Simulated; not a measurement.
AlN with Cu replacing Al: do the settings matter for the field gradients?

This input was run with an electronic-structure code:

```yaml
crystal:
  lattice:
    - [6.226, 0.0, 0.0]
    - [-3.113, 5.391874164, 0.0]
    - [0.0, 0.0, 9.962]
  atoms:
    - { symbol: Cu, position: [0.1672127159, 0.3338423289, 0.0066776904], spin: 1.0 }
    - { symbol: Al, position: [0.1671974365, 0.3336739985, 0.4952089941] }
    - { symbol: Al, position: [0.168825307, 0.8345443786, -0.0012422357] }
    - { symbol: Al, position: [0.1670738042, 0.8336488562, 0.4999300146] }
    - { symbol: Al, position: [0.6664457676, 0.3322133435, -0.0012335996] }
    - { symbol: Al, position: [0.6673363716, 0.3339342618, 0.4999290852] }
    - { symbol: Al, position: [0.6664115767, 0.8345363956, -0.0012363427] }
    - { symbol: Al, position: [0.6673183496, 0.8336486775, 0.4999285221] }
    - { symbol: Al, position: [0.333689217, 0.1672379847, 0.2501306088] }
    - { symbol: Al, position: [0.3334171972, 0.1675692932, 0.749738826] }
    - { symbol: Al, position: [0.3336371047, 0.6665784754, 0.2501408918] }
    - { symbol: Al, position: [0.3333957471, 0.6660925517, 0.749700163] }
    - { symbol: Al, position: [0.8342025694, 0.1672198799, 0.2501379487] }
    - { symbol: Al, position: [0.8348277829, 0.1675577236, 0.7497532447] }
    - { symbol: Al, position: [0.8338965667, 0.6670747213, 0.248090816] }
    - { symbol: Al, position: [0.8339035375, 0.6671153589, 0.7504509431] }
    - { symbol: "N", position: [0.1671364286, 0.3336068039, 0.2105976152] }
    - { symbol: "N", position: [0.1671840795, 0.3336948433, 0.6864887577] }
    - { symbol: "N", position: [0.1675916066, 0.8338756204, 0.1908604362] }
    - { symbol: "N", position: [0.1652702221, 0.8327815636, 0.688937339] }
    - { symbol: "N", position: [0.6670239118, 0.3333651779, 0.1908792291] }
    - { symbol: "N", position: [0.6681997316, 0.3357301462, 0.6889450992] }
    - { symbol: "N", position: [0.6669747668, 0.8338720328, 0.1908658425] }
    - { symbol: "N", position: [0.6681934959, 0.8327688852, 0.6889370288] }
    - { symbol: "N", position: [0.3358147757, 0.1651720783, 0.4418974231] }
    - { symbol: "N", position: [0.3409614975, 0.1600863239, 0.9362080486] }
    - { symbol: "N", position: [0.3357745041, 0.6708091566, 0.441906795] }
    - { symbol: "N", position: [0.3409326408, 0.6811510076, 0.9361418851] }
    - { symbol: "N", position: [0.830093074, 0.1651722755, 0.4419054752] }
    - { symbol: "N", position: [0.8197716519, 0.1600558208, 0.9362043511] }
    - { symbol: "N", position: [0.8339233944, 0.6670948875, 0.4391173964] }
    - { symbol: "N", position: [0.833915694, 0.6671244889, 0.9409563378] }
magnetization:
  spin_polarized: true
total_charge: -1
kpoints:
  mp_grid: { grid: [4, 4, 2] }
scf:
  occupations: { method: methfessel_paxton, width: 0.1 }
hamiltonian:
  xc: pbe
  pseudopotentials: { kind: paw }
output:
  forces: true
  stress: true
  populations: true
  efg:
    quadrupole_moments_barn: { Cu: -0.22, Al: 0.1466, "N": 0.02044 }
    contact_densities: true
```

```sh
dft run input.yaml --threads 4 --pin off --max-ram 8192MiB --backend cpu --events-out ev --progress --plain --runs-dir out
```

It converged. Of its output the block on the nuclei alone is shown, without the SCF iterations, energies, forces and stress (one atom of each set, the first 14 sets):

```
--- PAW observables at the nuclei: V_zz in 10²¹ V/m², potentials from the cell's mean, atoms counted from 1 ---
  atom   1  Cu V_zz =    -8.018649   η = 0.0069   by run symmetry: allowed   C_q = +42.6558 MHz
            electrostatic potential = -3756.182456 V   contact ρ = 147555.868583 e/Å³   contact ρ_s (e/Å³): all electrons -0.853227, valence +0.477808
  atom   2  Al V_zz =    +0.652516   η = 0.0084   by run symmetry: allowed   C_q = +2.3130 MHz
            electrostatic potential = -1231.187702 V   contact ρ = 10081.624942 e/Å³   contact ρ_s (e/Å³): all electrons -0.006725, valence -0.006756
  atom   3  Al V_zz =    +1.102945   η = 0.3485   by run symmetry: allowed   C_q = +3.9097 MHz
            electrostatic potential = -1231.653900 V   contact ρ = 10081.800949 e/Å³   contact ρ_s (e/Å³): all electrons -0.028073, valence -0.029447
  atom   4  Al V_zz =    +0.274229   η = 0.3029   by run symmetry: allowed   C_q = +0.9721 MHz
            electrostatic potential = -1231.316267 V   contact ρ = 10081.731545 e/Å³   contact ρ_s (e/Å³): all electrons -0.000949, valence -0.000981
  atom   5  Al V_zz =    +1.106448   η = 0.3451   by run symmetry: allowed   C_q = +3.9221 MHz
            electrostatic potential = -1231.655177 V   contact ρ = 10081.801121 e/Å³   contact ρ_s (e/Å³): all electrons -0.028144, valence -0.029514
  atom   6  Al V_zz =    +0.275607   η = 0.2964   by run symmetry: allowed   C_q = +0.9770 MHz
            electrostatic potential = -1231.316202 V   contact ρ = 10081.731415 e/Å³   contact ρ_s (e/Å³): all electrons -0.000951, valence -0.000983
  atom   9  Al V_zz =    -1.443569   η = 0.7125   by run symmetry: allowed   C_q = -5.1171 MHz
            electrostatic potential = -1231.473180 V   contact ρ = 10081.688058 e/Å³   contact ρ_s (e/Å³): all electrons +0.024084, valence +0.023859
  atom  10  Al V_zz =    -0.840835   η = 0.0599   by run symmetry: allowed   C_q = -2.9806 MHz
            electrostatic potential = -1231.429386 V   contact ρ = 10081.764540 e/Å³   contact ρ_s (e/Å³): all electrons -0.031187, valence -0.031397
  atom  15  Al V_zz =    +0.708378   η = 0.0052   by run symmetry: allowed   C_q = +2.5110 MHz
            electrostatic potential = -1231.217601 V   contact ρ = 10081.721550 e/Å³   contact ρ_s (e/Å³): all electrons -0.002108, valence -0.002121
  atom  16  Al V_zz =    +0.235524   η = 0.0108   by run symmetry: allowed   C_q = +0.8349 MHz
            electrostatic potential = -1231.286175 V   contact ρ = 10081.722134 e/Å³   contact ρ_s (e/Å³): all electrons -0.001482, valence -0.001495
  atom  17  N  V_zz =    +0.108383   η = 0.0285   by run symmetry: allowed   C_q = +0.0536 MHz
            electrostatic potential = -517.138970 V   contact ρ = 1412.849256 e/Å³   contact ρ_s (e/Å³): all electrons -0.007436, valence +0.010626
  atom  18  N  V_zz =    -0.376055   η = 0.0006   by run symmetry: allowed   C_q = -0.1859 MHz
            electrostatic potential = -516.786120 V   contact ρ = 1412.699863 e/Å³   contact ρ_s (e/Å³): all electrons -0.014907, valence -0.012728
  atom  19  N  V_zz =    +0.126977   η = 0.1999   by run symmetry: allowed   C_q = +0.0628 MHz
            electrostatic potential = -516.682110 V   contact ρ = 1412.640432 e/Å³   contact ρ_s (e/Å³): all electrons -0.006416, valence -0.006894
  atom  20  N  V_zz =    -0.371588   η = 0.0270   by run symmetry: allowed   C_q = -0.1837 MHz
            electrostatic potential = -516.763221 V   contact ρ = 1412.676481 e/Å³   contact ρ_s (e/Å³): all electrons -0.003350, valence -0.002201
```

Problem. Can these gradients be trusted, and how do they compare with a run on standard settings?

Solution. As results of these settings, within the limits told below. Against the standard input the change is `scf.occupations.method`: fermi_dirac → methfessel_paxton; `scf.occupations.width`: 0.01 → 0.1. A site carries the number of its first atom; V_zz in 10²¹ V/m².

```json
{"site": "Cu", "atom": "1", "V_zz standard": "-7.82", "η standard": "0.01", "V_zz here": "-8.02", "η here": "0.01"}
{"site": "Al3", "atom": "3", "V_zz standard": "1.10", "η standard": "0.35", "V_zz here": "1.10", "η here": "0.35"}
{"site": "Al5", "atom": "5", "V_zz standard": "1.11", "η standard": "0.35", "V_zz here": "1.11", "η here": "0.35"}
{"site": "Al9", "atom": "9", "V_zz standard": "-1.44", "η standard": "0.71", "V_zz here": "-1.44", "η here": "0.71"}
{"site": "N17", "atom": "17", "V_zz standard": "0.14", "η standard": "0.02", "V_zz here": "0.11", "η here": "0.03"}
{"site": "N19", "atom": "19", "V_zz standard": "0.13", "η standard": "0.22", "V_zz here": "0.13", "η here": "0.20"}
{"site": "N21", "atom": "21", "V_zz standard": "0.13", "η standard": "0.20", "V_zz here": "0.13", "η here": "0.19"}
{"site": "N25", "atom": "25", "V_zz standard": "-0.53", "η standard": "0.26", "V_zz here": "-0.54", "η here": "0.26"}
{"site": "N26", "atom": "26", "V_zz standard": "2.05", "η standard": "0.06", "V_zz here": "2.07", "η here": "0.07"}
{"site": "N27", "atom": "27", "V_zz standard": "-0.53", "η standard": "0.26", "V_zz here": "-0.53", "η here": "0.26"}
{"site": "N28", "atom": "28", "V_zz standard": "2.05", "η standard": "0.06", "V_zz here": "2.06", "η here": "0.07"}
{"site": "N32", "atom": "32", "V_zz standard": "0.22", "η standard": "0.00", "V_zz here": "0.21", "η here": "0.00"}
```

The largest change of V_zz is on Cu, from -7.82 to -8.02. In per cent, |V_zz| changes by +3 on Cu, +1 on N (all sites that start above 2). The table leaves out 9 of the 21 sites, with |V_zz| up to 0.85; their tensors move by 0.01 at most along any direction. The statements above cover all sites. New warnings: stability check not made.

On the reference run: The defect repeats with the cell of 32 atoms, so it feels its images: sites between two images don't show the values beside a lone defect, and zeros or small values of η there can come from the images' arrangement. Al and N carry a gradient in the pure host already, so the values there aren't the defect's effect alone. The centre was started off its lattice site, so that it could distort. A uniform background compensates the cell's charge. The defect cell has no gap above 0.1 eV on its mesh, so the values can hang on the smearing and the k-mesh.

Cost: of two timed runs behind this (inputs of 32 atoms), the shorter took 33 s of wall time and the longer 5 min, on 4 threads of Arm Neoverse V1 or Intel Xeon 6975P-C (Granite Rapids). The machines were shared, so the times are rough. The program was a development build.
